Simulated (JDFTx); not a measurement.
# SiC (Moissanite 3C) (F-43m) in JDFTx: notebook

The runs below take SiC (Moissanite 3C) through band structure, with LDA, PBEsol.

Everything below comes from runs of JDFTx 1.7.0 (patched build). Logs are shortened: lines on timing, memory, paths and dates and some standing lists are left out, and cuts for length are marked. The log counts tension as positive stress, the text compression.

**Experimental background.**

From “Insight into the structural, elastic and electronic properties of a new orthorhombic 6O-SiC polytype”, 2020, pmc:7200658, for a bulk crystal of SiC: band gap 2.4 eV (indirect).

The runs below are set against these values where they give the same quantity.

### 1 Starting point

The structure is cubic, space group F-43m (No. 216). Conventional cell: a = 4.358 Å, b = 4.358 Å, c = 4.358 Å, α = 90.00°, β = 90.00°, γ = 90.00°. Si (site symmetry -43m) is surrounded by 4 C at 1.89 Å. Around C (site symmetry -43m) lie 4 Si at 1.89 Å.

### 2 Band structure, LDA

bands.in reads:

```
include SiC.lattice
coords-type Lattice
include SiC.ionpos

ion-species pseudo/Si.upf
ion-species pseudo/C.upf
elec-cutoff 41 328
elec-ex-corr lda-PW
elec-smearing Fermi 0.0018374661
elec-n-bands 9
electronic-minimize nIterations 30 energyDiffThreshold 1e-06
davidson-band-ratio 1.3
forces-output-coords Cartesian
include path.kpoints
symmetries none
fix-electron-density run.$VAR

dump-name bands.$VAR
dump End Ecomponents EigStats BandEigs Kpoints Forces
```

SiC.lattice reads:

```
lattice \
    0.0000000000     4.1177132256     4.1177132256 \
    4.1177132256     0.0000000000     4.1177132256 \
    4.1177132256     4.1177132256     0.0000000000
```

SiC.ionpos reads:

```
ion Si     0.0000000000     0.0000000000     0.0000000000 1
ion C      0.7500000000     0.7500000000     0.7500000000 1
```

path.kpoints reads:

```
kpoint +0.0000000000 +0.0000000000 +0.0000000000 0.020000000000
kpoint +0.0714285714 +0.0000000000 +0.0714285714 0.020000000000
kpoint +0.1428571429 +0.0000000000 +0.1428571429 0.020000000000
kpoint +0.2142857143 +0.0000000000 +0.2142857143 0.020000000000
kpoint +0.2857142857 +0.0000000000 +0.2857142857 0.020000000000
kpoint +0.3571428571 +0.0000000000 +0.3571428571 0.020000000000
kpoint +0.4285714286 +0.0000000000 +0.4285714286 0.020000000000
kpoint +0.5000000000 +0.0000000000 +0.5000000000 0.020000000000
kpoint +0.5000000000 +0.0833333333 +0.5833333333 0.020000000000
kpoint +0.5000000000 +0.1666666667 +0.6666666667 0.020000000000
kpoint +0.5000000000 +0.2500000000 +0.7500000000 0.020000000000
kpoint +0.4375000000 +0.3125000000 +0.7500000000 0.020000000000
kpoint +0.3750000000 +0.3750000000 +0.7500000000 0.020000000000
kpoint +0.3281250000 +0.3281250000 +0.6562500000 0.020000000000
kpoint +0.2812500000 +0.2812500000 +0.5625000000 0.020000000000
kpoint +0.2343750000 +0.2343750000 +0.4687500000 0.020000000000
kpoint +0.1875000000 +0.1875000000 +0.3750000000 0.020000000000
kpoint +0.1406250000 +0.1406250000 +0.2812500000 0.020000000000
kpoint +0.0937500000 +0.0937500000 +0.1875000000 0.020000000000
kpoint +0.0468750000 +0.0468750000 +0.0937500000 0.020000000000
kpoint +0.0000000000 +0.0000000000 +0.0000000000 0.020000000000
kpoint +0.0833333333 +0.0833333333 +0.0833333333 0.020000000000
kpoint +0.1666666667 +0.1666666667 +0.1666666667 0.020000000000
kpoint +0.2500000000 +0.2500000000 +0.2500000000 0.020000000000
kpoint +0.3333333333 +0.3333333333 +0.3333333333 0.020000000000
kpoint +0.4166666667 +0.4166666667 +0.4166666667 0.020000000000
kpoint +0.5000000000 +0.5000000000 +0.5000000000 0.020000000000
kpoint +0.5250000000 +0.4500000000 +0.5250000000 0.020000000000
kpoint +0.5500000000 +0.4000000000 +0.5500000000 0.020000000000
kpoint +0.5750000000 +0.3500000000 +0.5750000000 0.020000000000
kpoint +0.6000000000 +0.3000000000 +0.6000000000 0.020000000000
kpoint +0.6250000000 +0.2500000000 +0.6250000000 0.020000000000
kpoint +0.5625000000 +0.2500000000 +0.6875000000 0.020000000000
kpoint +0.5000000000 +0.2500000000 +0.7500000000 0.020000000000
kpoint +0.5000000000 +0.2916666667 +0.7083333333 0.020000000000
kpoint +0.5000000000 +0.3333333333 +0.6666666667 0.020000000000
kpoint +0.5000000000 +0.3750000000 +0.6250000000 0.020000000000
kpoint +0.5000000000 +0.4166666667 +0.5833333333 0.020000000000
kpoint +0.5000000000 +0.4583333333 +0.5416666667 0.020000000000
kpoint +0.5000000000 +0.5000000000 +0.5000000000 0.020000000000
kpoint +0.4791666667 +0.4791666667 +0.5416666667 0.020000000000
kpoint +0.4583333333 +0.4583333333 +0.5833333333 0.020000000000
kpoint +0.4375000000 +0.4375000000 +0.6250000000 0.020000000000
kpoint +0.4166666667 +0.4166666667 +0.6666666667 0.020000000000
kpoint +0.3958333333 +0.3958333333 +0.7083333333 0.020000000000
kpoint +0.3750000000 +0.3750000000 +0.7500000000 0.020000000000
kpoint +0.6250000000 +0.2500000000 +0.6250000000 0.020000000000
kpoint +0.5833333333 +0.1666666667 +0.5833333333 0.020000000000
kpoint +0.5416666667 +0.0833333333 +0.5416666667 0.020000000000
kpoint +0.5000000000 +0.0000000000 +0.5000000000 0.020000000000
```

Potentials or basis: PseudoDojo-SR-LDA-0.4.1-standard with smoothed tails.

Launch:

```console
$ jdftx -c 1 -i bands.in -o bands.out
```

The log of the run:

```text
*************** JDFTx 1.7.0 (patched build) ***************

Input parsed successfully to the following command list (including defaults):
[... the input with its defaults ...]

---------- Initializing the Grid ----------
R =
[            0      4.11771      4.11771  ]
[      4.11771            0      4.11771  ]
[      4.11771      4.11771            0  ]
unit cell volume = 139.636
G =
[  -0.762946   0.762946   0.762946  ]
[   0.762946  -0.762946   0.762946  ]
[   0.762946   0.762946  -0.762946  ]
Minimum fftbox size, Smin = [  48  48  48  ]
Chosen fftbox size, S = [  48  48  48  ]

---------- Initializing tighter grid for wavefunction operations ----------
R =
[            0      4.11771      4.11771  ]
[      4.11771            0      4.11771  ]
[      4.11771      4.11771            0  ]
unit cell volume = 139.636
G =
[  -0.762946   0.762946   0.762946  ]
[   0.762946  -0.762946   0.762946  ]
[   0.762946   0.762946  -0.762946  ]
Minimum fftbox size, Smin = [  36  36  36  ]
Chosen fftbox size, S = [  36  36  36  ]

---------- Exchange Correlation functional ----------
Initalized Slater LDA exchange.
Initalized Perdew-Wang LDA correlation.

---------- Setting up pseudopotentials ----------
Width of ionic core gaussian charges (only for fluid interactions / plotting) set to 0

Reading pseudopotential file 'pseudo/Si.upf':
  'Si' pseudopotential, 'SLA  PW   NOGX NOGC' functional
  Generated using ONCVPSP code by D. R. Hamann
  4 valence electrons, 2 orbitals, 6 projectors, 1001 radial grid points, with lMax = 2
    3S    l: 0   occupation:  2.0   eigenvalue: -0.399800
    3P    l: 1   occupation:  2.0   eigenvalue: -0.152981
  Core radius for overlap checks: 1.86 bohrs.

Reading pseudopotential file 'pseudo/C.upf':
  'C' pseudopotential, 'SLA  PW   NOGX NOGC' functional
  Generated using ONCVPSP code by D. R. Hamann
  4 valence electrons, 2 orbitals, 4 projectors, 1001 radial grid points, with lMax = 1
    2S    l: 0   occupation:  2.0   eigenvalue: -0.501235
    2P    l: 1   occupation:  2.0   eigenvalue: -0.199029
  Core radius for overlap checks: 1.21 bohrs.

Initialized 2 species with 2 total atoms.

Folded 50 k-points by 1x1x1 to 50 k-points.

---------- Setting up k-points, bands, fillings ----------
No reducable k-points.
Computing the number of bands and number of electrons
Calculating initial fillings.
nElectrons:   8.000000   nBands: 9   nStates: 50

----- Setting up reduced wavefunction bases (one per k-point) -----
average nbasis = 1752.960 , ideal nbasis = 1750.927

---------- Setting up ewald sum ----------
Optimum gaussian width for ewald sums = 1.870194 bohr.
Real space sum over 1331 unit cells with max indices [  5  5  5  ]
Reciprocal space sum over 2197 terms with max indices [  6  6  6  ]

---------- Allocating electronic variables ----------
Reading n from file 'run.n' ... done
Initializing wave functions:  linear combination of atomic orbitals
Note: number of bands (9) exceeds available atomic orbitals (8)

----------- Band structure minimization -------------
Minimization will be done independently for each quantum number.

---- Minimization of quantum number:     0  [ +0.0000000 +0.0000000 +0.0000000 ]  0.040000000 ----
BandDavidson: Iter:   0  Eband: +0.190625914383521
BandDavidson: Iter:   1  Eband: +0.166979097762309  dEband: -2.364682e-02
BandDavidson: Iter:   2  Eband: +0.165299485171724  dEband: -1.679613e-03
BandDavidson: Iter:   3  Eband: +0.164876085601785  dEband: -4.233996e-04
[... 762 lines of inner loops ...]
BandDavidson: Iter:   9  Eband: +0.156608314678492  dEband: -8.136427e-07
BandDavidson: Converged (dEband<1.000000e-06)
BandMinimize: None of the convergence criteria satisfied for 2 of 50 quantum numbers.
	FillingsUpdate:  mu: +0.365637912  nElectrons: 8.000000

Dumping 'bands.eigStats' ...
	eMin: -0.223117 at state 0 ( [ +0.000000 +0.000000 +0.000000 ] spin 0 )
	HOMO: +0.340025 at state 0 ( [ +0.000000 +0.000000 +0.000000 ] spin 0 )
	mu  : +0.365638
	LUMO: +0.388860 at state 7 ( [ +0.500000 +0.000000 +0.500000 ] spin 0 )
	eMax: +0.925469 at state 39 ( [ +0.500000 +0.500000 +0.500000 ] spin 0 )
	HOMO-LUMO gap: +0.048835
	Optical gap  : +0.166355 at state 7 ( [ +0.500000 +0.000000 +0.500000 ] spin 0 )
WARNING: the last solve of the electrons (or of bands or displaced states from it) ended unconverged.
Done!
[note: mu, HOMO and LUMO in a band run belong to the points of the path alone and aren't those of the crystal]
```

Run time: 13 s. Hardware: 1 thread of Arm Neoverse V1, shared host; peak memory 0.1 GiB.

Results:

| Quantity | Value |
| --- | --- |
| Band gap along the path | 1.33 eV, indirect (least direct gap 4.53 eV) |

Levels at the corners of the path, in eV from the valence-band top:
```
point  band 1  band 2  band 3  band 4  band 5
    Γ  -15.32    0.00    0.00    0.00    6.29
    X  -10.22   -7.82   -3.20   -3.20    1.33
    W   -9.98   -7.04   -5.02   -4.71    5.15
    K  -10.22   -7.29   -5.57   -2.61    3.05
    Γ  -15.32    0.00    0.00    0.00    6.29
    L  -11.71   -8.56   -1.06   -1.06    5.39
    U  -10.22   -7.29   -5.57   -2.61    3.05
    W   -9.98   -7.04   -5.02   -4.71    5.15
    L  -11.71   -8.56   -1.06   -1.06    5.39
    K  -10.22   -7.29   -5.57   -2.61    3.05
    U  -10.22   -7.29   -5.57   -2.61    3.05
    X  -10.22   -7.82   -3.20   -3.20    1.33
```

Caveat: the top bands aren't converged at some points of the path.

### 3 Band structure, PBEsol

bands.in, as its differences from that of step 2:

```diff
@@ -1,4 +1,8 @@
-include SiC.lattice
+lattice \
+    0.0000000000     4.1177132256     4.1177132256 \
+    4.1177132256     0.0000000000     4.1177132256 \
+    4.1177132256     4.1177132256     0.0000000000
 coords-type Lattice
-include SiC.ionpos
+ion Si     0.0000000000     0.0000000000     0.0000000000 1
+ion C      0.7500000000     0.7500000000     0.7500000000 1
 
@@ -7,3 +11,3 @@
 elec-cutoff 41 328
-elec-ex-corr lda-PW
+elec-ex-corr gga-PBEsol
 elec-smearing Fermi 0.0018374661
```

path.kpoints is that of step 2.

Potentials or basis: PseudoDojo-SR-PBEsol-0.4.1-standard with smoothed tails.

Launch:

```console
$ jdftx -c 1 -i bands.in -o bands.out
```

Run time: 13 s. Hardware: 1 thread of Arm Neoverse V1, shared host; peak memory 0.1 GiB.

Results (log left out):

```
Band gap along the path : 1.24 eV, indirect (least direct gap 4.46 eV)
```

Levels at the corners of the path, in eV from the valence-band top:
| point | band 1 | band 2 | band 3 | band 4 | band 5 |
| --- | --- | --- | --- | --- | --- |
| Γ | -15.43 | 0.00 | 0.00 | 0.00 | 6.17 |
| X | -10.37 | -7.84 | -3.22 | -3.22 | 1.24 |
| W | -10.13 | -7.05 | -5.06 | -4.75 | 5.12 |
| K | -10.36 | -7.31 | -5.62 | -2.62 | 3.00 |
| Γ | -15.43 | 0.00 | 0.00 | 0.00 | 6.17 |
| L | -11.83 | -8.61 | -1.06 | -1.06 | 5.36 |
| U | -10.36 | -7.31 | -5.62 | -2.62 | 3.00 |
| W | -10.13 | -7.05 | -5.06 | -4.75 | 5.12 |
| L | -11.83 | -8.61 | -1.06 | -1.06 | 5.36 |
| K | -10.36 | -7.31 | -5.62 | -2.62 | 3.00 |
| U | -10.36 | -7.31 | -5.62 | -2.62 | 3.00 |
| X | -10.37 | -7.84 | -3.22 | -3.22 | 1.24 |

Caveat: the top bands aren't converged at some points of the path.

### 4 For comparison

An earlier run on the cell as given: functional PBEsol; potentials or basis PseudoDojo-SR-PBEsol-0.4.1-standard with smoothed tails; cutoff 1116 eV; density cutoff 8925 eV; k mesh 10 × 10 × 10; occupations fermi-dirac, width 0.05 eV; no spin polarisation.

* Pressure: -0.1 GPa
* Band gap on the k mesh: 1.24 eV, indirect (least direct gap 4.46 eV)
* Loewdin charges: Si +1.07; C -1.00 e

### 5 Against experiment

Step 2. Against the measured gap of SiC, 2.4 eV (indirect; quoted in “Insight into the structural, elastic and electronic properties of a new orthorhombic 6O-SiC polytype”, 2020, pmc:7200658), the calculated 1.33 eV is off by -1.07 eV. The value is that of LDA, without temperature or zero-point motion. Semilocal functionals fall short of measured gaps as a rule.

Step 3. A measured gap of SiC is 2.4 eV (indirect; quoted in “Insight into the structural, elastic and electronic properties of a new orthorhombic 6O-SiC polytype”, 2020, pmc:7200658); the calculated 1.24 eV misses it by -1.16 eV. The value is that of PBEsol, without temperature or zero-point motion. Semilocal functionals fall short of measured gaps as a rule.
